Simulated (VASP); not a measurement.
A run of VASP 6.6.1 is set up as follows.

File INCAR:

```
SYSTEM = TlCl
PREC     = Accurate       ! precision mode
ENCUT    = 520            ! plane-wave cutoff, eV
EDIFF    = 1E-6           ! SCF threshold, eV
ISMEAR   = 0              ! smearing method
SIGMA    = 0.016          ! smearing width, eV
LREAL    = .FALSE.        ! projectors in reciprocal space
LASPH    = .TRUE.         ! aspherical terms in the spheres
NELM     = 60             ! most SCF steps
ALGO     = Normal         ! electronic algorithm
ISIF     = 2              ! what is computed and relaxed
LWAVE    = .FALSE.        ! write WAVECAR
LCHARG   = .FALSE.        ! write CHGCAR
GGA      = PE             ! functional
```

Contents of KPOINTS:

```
regular mesh
0
G
  7 7 7
  0 0 0
```

POSCAR

```
TlCl
1.0
    3.8340000000      0.0000000000      0.0000000000
    0.0000000000      3.8340000000      0.0000000000
    0.0000000000      0.0000000000      3.8340000000
Tl Cl
1 1
Direct
    0.0000000000      0.0000000000      0.0000000000
    0.5000000000      0.5000000000      0.5000000000
```

Potentials or basis: VASP PAW PBE potentials, release 64 (Tl_d, Cl).

The run is started by

```sh
$ cat potpaw_PBE.64/Tl_d/POTCAR potpaw_PBE.64/Cl/POTCAR > POTCAR
$ mpirun -np 1 vasp_std > vasp.out
```

Task: Estimate the band gap on the k mesh.

Result: 2.54 eV, direct.

Task: Estimate the pressure.

Result: 1.2 GPa.

Caveat: spin-orbit coupling is left out, which as a rule narrows the gap of such compounds by several tenths of an eV; an odd mesh through Γ misses points on the zone boundary, where band edges often lie. PBE gaps usually lie below the measured ones, often by a third to a half.

Cost: the PBE single point behind this (2 atoms in its input) took 16 s of wall time on one MPI rank of Intel Xeon Platinum 8259CL (Skylake/Cascade Lake). The host was shared, so the time is rough.
